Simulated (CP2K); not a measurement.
# AgI (F-43m) in CP2K: reference runs, part 3 of 3

CP2K 2026.2. Earlier steps stand in the parts before.

## (5) Single point, PBE, 33.22 Å³/atom (volume scaled by 0.98)

Contents of agi_eos.inp:

```
&GLOBAL
  PROJECT agi_eos
  RUN_TYPE ENERGY_FORCE
  PRINT_LEVEL LOW
&END GLOBAL
&FORCE_EVAL
  METHOD QS
  STRESS_TENSOR ANALYTICAL
  &DFT
    BASIS_SET_FILE_NAME BASIS_MOLOPT_UZH
    POTENTIAL_FILE_NAME POTENTIAL_UZH
    WFN_RESTART_FILE_NAME previous-RESTART.kp
    &MGRID
      CUTOFF 450
      REL_CUTOFF 60
      NGRIDS 5
    &END MGRID
    &QS
      METHOD GPW
      EPS_DEFAULT 1.0E-10
    &END QS
    &KPOINTS
      SCHEME MONKHORST-PACK 7 7 7
      GAMMA_CENTERED T
      SYMMETRY T
      SYMMETRY_BACKEND SPGLIB
    &END KPOINTS
    &SCF
      SCF_GUESS RESTART
      EPS_SCF 1.0E-6
      MAX_SCF 100
      ADDED_MOS 13
      CHOLESKY OFF
      EPS_EIGVAL 1.0E-7
      &DIAGONALIZATION ON
        ALGORITHM STANDARD
      &END DIAGONALIZATION
      &MIXING ON
        METHOD BROYDEN_MIXING
        ALPHA 0.4
        BETA 1.5
        NBUFFER 8
      &END MIXING
      &SMEAR ON
        METHOD FERMI_DIRAC
        ELECTRONIC_TEMPERATURE 580.23
      &END SMEAR
    &END SCF
    &XC
      &XC_FUNCTIONAL PBE
      &END XC_FUNCTIONAL
    &END XC
    &PRINT
      &KPOINTS ON
      &END KPOINTS
      &MULLIKEN ON
        &EACH
          QS_SCF 0
          GEO_OPT 0
          CELL_OPT 0
          MD 0
        &END EACH
        ADD_LAST NUMERIC
      &END MULLIKEN
      &MO ON
        ENERGIES T
        OCCUPATION_NUMBERS T
        &EACH
          QS_SCF 0
          GEO_OPT 0
          CELL_OPT 0
          MD 0
        &END EACH
        ADD_LAST NUMERIC
      &END MO
    &END PRINT
  &END DFT
  &SUBSYS
    &CELL
      A 4.5463824623 0.0000000000 0.0000000000
      B 2.2731912312 3.9372827077 0.0000000000
      C 2.2731912312 1.3124275692 3.7121057361
      PERIODIC XYZ
    &END CELL
    &COORD
      SCALED
      I   0.7500000000 0.7500000000 0.7500000000
      Ag  0.0000000000 0.0000000000 0.0000000000
    &END COORD
    &KIND I
      BASIS_SET TZVP-MOLOPT-PBE-GTH-q7
      POTENTIAL GTH-PBE-q7
    &END KIND
    &KIND Ag
      BASIS_SET TZVP-MOLOPT-PBE-GTH-q11
      POTENTIAL GTH-PBE-q11
    &END KIND
    &PRINT
      &ATOMIC_COORDINATES ON
      &END ATOMIC_COORDINATES
      &CELL ON
      &END CELL
      &SYMMETRY ON
      &END SYMMETRY
    &END PRINT
  &END SUBSYS
  &PRINT
    &FORCES ON
    &END FORCES
    &STRESS_TENSOR ON
    &END STRESS_TENSOR
  &END PRINT
&END FORCE_EVAL
```

Potentials or basis: POTENTIAL_UZH I GTH-PBE-q7, Ag GTH-PBE-q11; TZVP-MOLOPT-PBE-GTH basis.

Started as:

```bash
> OMP_NUM_THREADS=1 cp2k.psmp -i agi_eos.inp -o agi_eos.out
```

agi_eos.out:

```text

 CP2K| version string:                                       CP2K version 2026.2
 CP2K| Input file name                                               agi_eos.inp

 GLOBAL| Force Environment number                                              1
 GLOBAL| Basis set file name                                    BASIS_MOLOPT_UZH
 GLOBAL| Potential file name                                       POTENTIAL_UZH
 GLOBAL| MM Potential file name                                     MM_POTENTIAL
 GLOBAL| Coordinate file name                                      __STD_INPUT__
 GLOBAL| Method name                                                        CP2K
 GLOBAL| Project name                                                    agi_eos
 GLOBAL| Run type                                                   ENERGY_FORCE
 GLOBAL| FFT library                                                       FFTW3
[... 8 lines left out ...]
 GLOBAL| CPU model name                                                  UNKNOWN

 CELL| Volume [angstrom^3]:                                            66.448152
 CELL| Vector a [angstrom]:       4.546     0.000     0.000   |a| =     4.546382
 CELL| Vector b [angstrom]:       2.273     3.937     0.000   |b| =     4.546382
 CELL| Vector c [angstrom]:       2.273     1.312     3.712   |c| =     4.546382
 CELL| Angle (b,c), alpha [degree]:                                    60.000000
 CELL| Angle (a,c), beta  [degree]:                                    60.000000
 CELL| Angle (a,b), gamma [degree]:                                    60.000000
 CELL| Numerically orthorhombic:                                              NO
 CELL| Periodicity                                                           XYZ

[... 152 lines left out ...]
 MO|      4              -0.052562              -1.430276               2.000000
 MO|      5              -0.012089              -0.328945               2.000000
 MO|      6              -0.012089              -0.328945               2.000000
[... 385 lines left out ...]
 MO|     21               0.786554              21.403228               0.000000
 MO|     22               0.786555              21.403252               0.000000
 MO| Sum:                                                              18.000000
 MO| E(Fermi):            0.127803 a.u.          3.477702 eV

 [... the levels of further k-points ...]

 !-----------------------------------------------------------------------------!
                     Mulliken Population Analysis

 #  Atom  Element  Kind  Atomic population                           Net charge
       1     I        1          7.241583                             -0.241583
       2     Ag       2         10.758417                              0.241583
 # Total charge                             18.000000                  0.000000

 !-----------------------------------------------------------------------------!

 ENERGY| Total FORCE_EVAL ( QS ) energy [hartree]            -48.611974357312803

 FORCES| Atomic forces [hartree/bohr]
 FORCES|   Atom     x               y               z               |f|
 FORCES|      1 -9.00418575E-11  1.78654873E-11 -8.83569496E-11   1.27411390E-10
 FORCES|      2  9.26088958E-11 -1.62266447E-11  8.93622140E-11   1.29712439E-10
 FORCES| Sum     2.56703838E-12  1.63884260E-12  1.00526440E-12
 FORCES| Total atomic force                                       3.20718687E-12

 STRESS| Analytical stress tensor [bar]
 STRESS|                        x                   y                   z
 STRESS|      x        3.78199709678E+04  -2.23461558399E-02  -1.52373711955E-02
 STRESS|      y       -2.23461558399E-02   3.78199952747E+04  -1.04683498940E-02
 STRESS|      z       -1.52373711955E-02  -1.04683498940E-02   3.78200027246E+04
 STRESS| 1/3 Trace                                             3.78199896557E+04
 STRESS| Determinant                                           5.40958833799E+13

 STRESS| Eigenvectors and eigenvalues of the analytical stress tensor [bar]
 STRESS|                        1                   2                   3
 STRESS| Eigenvalues   3.78199510902E+04   3.78200077362E+04   3.78200101407E+04
 STRESS|      x           0.805784733319     -0.588262275249      0.068252905200
 STRESS|      y           0.487265238841      0.593074234665     -0.640964538172
 STRESS|      z           0.336576218064      0.549736707611      0.764529922069
```

It took 25 s on 1 thread of Arm Neoverse V2, shared host; peak memory 0.34 GiB.

What came out:

| Quantity | Value |
| --- | --- |
| Free energy | -1322.7991 eV |
| Pressure | 3.8 GPa |
| Band gap on the k mesh | 1.35 eV, direct |
| Mulliken charges | I -0.24; Ag +0.24 e |

Caveat: Mulliken charges move with the basis; spin-orbit coupling is left out, which moves the levels of the heavy elements; the basis of atomic orbitals isn't converged, which shifts pressures, moduli and gaps.

## (6) Single point, PBE, 34.58 Å³/atom (volume scaled by 1.02)

agi_eos.inp: that of step 5 with these lines changed.

```diff
@@ -79,5 +79,5 @@
     &CELL
-      A 4.5463824623 0.0000000000 0.0000000000
-      B 2.2731912312 3.9372827077 0.0000000000
-      C 2.2731912312 1.3124275692 3.7121057361
+      A 4.6074150131 0.0000000000 0.0000000000
+      B 2.3037075065 3.9901384471 0.0000000000
+      C 2.3037075065 1.3300461490 3.7619386051
       PERIODIC XYZ
```

Potentials or basis: POTENTIAL_UZH I GTH-PBE-q7, Ag GTH-PBE-q11; TZVP-MOLOPT-PBE-GTH basis.

Started as:

```bash
> OMP_NUM_THREADS=1 cp2k.psmp -i agi_eos.inp -o agi_eos.out
```

Run time: 23 s. Hardware: 1 thread of Arm Neoverse V2, shared host; peak memory 0.33 GiB.

The run converged. Its results:

```
Free energy            : -1322.8489 eV
Pressure               : 2.2 GPa
Band gap on the k mesh : 1.35 eV, direct
Mulliken charges       : I -0.27; Ag +0.27 e
```

Caveat: Mulliken charges move with the basis; spin-orbit coupling is left out, which moves the levels of the heavy elements; the basis of atomic orbitals isn't converged, which shifts pressures, moduli and gaps.

## (7) Single point, PBE, 32.55 Å³/atom (volume scaled by 0.96)

agi_eos.inp: that of step 6 with these lines changed.

```diff
@@ -79,5 +79,5 @@
     &CELL
-      A 4.6074150131 0.0000000000 0.0000000000
-      B 2.3037075065 3.9901384471 0.0000000000
-      C 2.3037075065 1.3300461490 3.7619386051
+      A 4.5152418791 0.0000000000 0.0000000000
+      B 2.2576209396 3.9103141716 0.0000000000
+      C 2.2576209396 1.3034380572 3.6866795564
       PERIODIC XYZ
```

Started as:

```bash
> OMP_NUM_THREADS=1 cp2k.psmp -i agi_eos.inp -o agi_eos.out
```

Wall time 26 s (1 thread of Arm Neoverse V2, shared host); peak memory 0.34 GiB.

Results (log left out):

- Free energy: -1322.7631 eV
- Pressure: 4.7 GPa
- Band gap on the k mesh: 1.35 eV, direct
- Mulliken charges: I -0.23; Ag +0.23 e

Caveat: Mulliken charges move with the basis; spin-orbit coupling is left out, which moves the levels of the heavy elements; the basis of atomic orbitals isn't converged, which shifts pressures, moduli and gaps.

## (8) Single point, PBE, 35.26 Å³/atom (volume scaled by 1.04)

agi_eos.inp: that of step 7 with these lines changed.

```diff
@@ -79,5 +79,5 @@
     &CELL
-      A 4.5152418791 0.0000000000 0.0000000000
-      B 2.2576209396 3.9103141716 0.0000000000
-      C 2.2576209396 1.3034380572 3.6866795564
+      A 4.6373341307 0.0000000000 0.0000000000
+      B 2.3186670654 4.0160491631 0.0000000000
+      C 2.3186670654 1.3386830544 3.7863674624
       PERIODIC XYZ
```

Started as:

```bash
> OMP_NUM_THREADS=1 cp2k.psmp -i agi_eos.inp -o agi_eos.out
```

Run time: 22 s. Hardware: 1 thread of Arm Neoverse V2, shared host; peak memory 0.33 GiB.

The run converged. Its results:

| Property | Result |
| --- | --- |
| Free energy | -1322.8643 eV |
| Pressure | 1.5 GPa |
| Band gap on the k mesh | 1.35 eV, direct |
| Mulliken charges | I -0.28; Ag +0.28 e |

Caveat: Mulliken charges move with the basis; spin-orbit coupling is left out, which moves the levels of the heavy elements; the basis of atomic orbitals isn't converged, which shifts pressures, moduli and gaps.

## (9) Single point, PBE, 31.87 Å³/atom (volume scaled by 0.94)

agi_eos.inp: that of step 8 with these lines changed.

```diff
@@ -79,5 +79,5 @@
     &CELL
-      A 4.6373341307 0.0000000000 0.0000000000
-      B 2.3186670654 4.0160491631 0.0000000000
-      C 2.3186670654 1.3386830544 3.7863674624
+      A 4.4836657280 0.0000000000 0.0000000000
+      B 2.2418328640 3.8829684226 0.0000000000
+      C 2.2418328640 1.2943228075 3.6608977370
       PERIODIC XYZ
```

Potentials or basis: POTENTIAL_UZH I GTH-PBE-q7, Ag GTH-PBE-q11; TZVP-MOLOPT-PBE-GTH basis.

Started as:

```bash
> OMP_NUM_THREADS=1 cp2k.psmp -i agi_eos.inp -o agi_eos.out
```

It took 29 s on 1 thread of Arm Neoverse V2, shared host; peak memory 0.34 GiB.

Results (log left out):

```yaml
Free_energy: -1322.7185 eV
Pressure: 5.8 GPa
Band_gap_on_the_k_mesh: 1.36 eV, direct
Mulliken_charges: I -0.21; Ag +0.21 e
```

Caveat: Mulliken charges move with the basis; spin-orbit coupling is left out, which moves the levels of the heavy elements; the basis of atomic orbitals isn't converged, which shifts pressures, moduli and gaps.

## (10) Single point, PBE, 35.94 Å³/atom (volume scaled by 1.06)

agi_eos.inp: that of step 9 with these lines changed.

```diff
@@ -79,5 +79,5 @@
     &CELL
-      A 4.4836657280 0.0000000000 0.0000000000
-      B 2.2418328640 3.8829684226 0.0000000000
-      C 2.2418328640 1.2943228075 3.6608977370
+      A 4.6668720872 0.0000000000 0.0000000000
+      B 2.3334360436 4.0416297837 0.0000000000
+      C 2.3334360436 1.3472099279 3.8104851028
       PERIODIC XYZ
```

Started as:

```bash
> OMP_NUM_THREADS=1 cp2k.psmp -i agi_eos.inp -o agi_eos.out
```

Run time: 22 s. Hardware: 1 thread of Arm Neoverse V2, shared host; peak memory 0.33 GiB.

The run converged. Its results:

| Quantity | Value |
| --- | --- |
| Free energy | -1322.8743 eV |
| Pressure | 0.9 GPa |
| Band gap on the k mesh | 1.35 eV, direct |
| Mulliken charges | I -0.29; Ag +0.29 e |

Caveat: Mulliken charges move with the basis; spin-orbit coupling is left out, which moves the levels of the heavy elements; the basis of atomic orbitals isn't converged, which shifts pressures, moduli and gaps.

## (11) Equation of state, PBE

This step only gathers the single runs of the series.

Results:

```yaml
Equilibrium_volume: "37.11 Å³/atom (rough: see the caveat)"
Bulk_modulus: 25 GPa (rough)
```

Energy against volume, from the lowest point:
| volume (Å³/atom) | energy (meV/atom) |
| --- | --- |
| 31.868 | 77.94 |
| 32.546 | 55.63 |
| 33.224 | 37.63 |
| 33.902 | 23.46 |
| 34.580 | 12.72 |
| 35.258 | 5.01 |
| 35.936 | 0.00 |

Caveat: the minimum lies near or beyond the end of the volumes run; the basis of atomic orbitals isn't converged, which shifts pressures, moduli and gaps.

## (12) The runs side by side

```csv
task,cell,gap on the mesh (eV),pressure (GPa)
single point,as given,1.35,2.9
single point,"atoms moved at random, drawn with an rms of 0.05 Å",1.33,3.0
equation of state,as given,-,-
```

Alike in all rows: level PBE; potentials or basis POTENTIAL_UZH I GTH-PBE-q7, Ag GTH-PBE-q11; TZVP-MOLOPT-PBE-GTH basis; no spin polarisation; k mesh 7 × 7 × 7; smearing fermi-dirac 0.05 eV.

Caveats: the basis of atomic orbitals isn't converged, which shifts pressures, moduli and gaps; spin-orbit coupling is left out, which moves the levels of the heavy elements (some runs); the minimum lies near or beyond the end of the volumes run (some runs).

Absolute energies hang on the potentials; compare differences alone.
